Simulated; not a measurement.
## Pressure against volume: CuAu

Space group P4/mmm (No. 123). a = 2.851 Å, b = 2.851 Å, c = 3.582 Å, α = 90.00°, β = 90.00°, γ = 90.00°
```csv
atom,site,symmetry,x,y,z
Cu,1d,4/mmm,0.5000,0.5000,0.5000
Au,1a,4/mmm,0.0000,0.0000,0.0000
```

The runs use the primitive cell with vectors (2.851, 0.000, 0.000), (0.000, 2.851, 0.000), (0.000, 0.000, 3.582) Å, to which the k mesh refers.

The cell is the one relaxed in the Materials Project (mp-522), not relaxed further here; entries there can be hypothetical.

Spin–orbit coupling is left out, though it moves levels of the heavy atoms by tenths of an eV or more.

All numbers are computed: DFT, r2SCAN, all-electron LAPW, scalar-relativistic; DFT, r2SCAN, PAW with the program's default frozen-core files, scalar-relativistic.

For LAPW: a Γ-centred 12×12×9 k mesh, Fermi–Dirac smearing of 0.05 eV, basis error target 0.5 meV/atom, no spin polarisation. PAW takes a cutoff of 500 eV at this cell (files made with PBE, cores remade for this functional). The runs share mesh, smearing and spin set-up. Plane-wave (PAW) pressures include the program's estimate of the Pulay term.

The cell above is scaled evenly, with fractional coordinates and shape held.

| V/V(cell) | V (Å³/atom) | P, LAPW (GPa) | P, PAW (GPa) | free energy over the lowest listed, PAW (meV/atom) |
| --- | --- | --- | --- | --- |
| 0.9500 | 13.825 | 9.04 | 9.07 | 19.0 |
| 0.9750 | 14.189 | ? | ? | ? |
| 1.0000 | 14.553 | -0.20 | -0.18 | 0.0 |
| 1.0250 | 14.917 | -3.80 | -3.78 | 4.6 |
| 1.0500 | 15.281 | -6.84 | -6.82 | 16.7 |

Problem. Fill in the row V/V(cell) = 0.9750.

Solution. P, LAPW (GPa) = 4.05, P, PAW (GPa) = 4.07, free energy over the lowest listed, PAW (meV/atom) = 4.3.

Problem. What do Birch–Murnaghan fits to the pressures give?

Solution. LAPW: V0 = 14.53 Å³/atom, B0 = 157 GPa, B0′ = 5.6; PAW: V0 = 14.54 Å³/atom, B0 = 157 GPa, B0′ = 5.6.

PAW's V0 lies 0.01 % from the all-electron value and its B0 0.0 %. With shape and internal coordinates held, B0 is an upper bound to the relaxed modulus.

Cost: 10 timed runs behind this (inputs of 2 atoms) took 17 to 90 s of wall time each (median 56 s), on one thread (processor not recorded). Launch command: `dft run input.yaml --threads 1 --pin off --max-ram 2048MiB --backend cpu --events-out ev --progress --plain --runs-dir out`. The program was a development build.
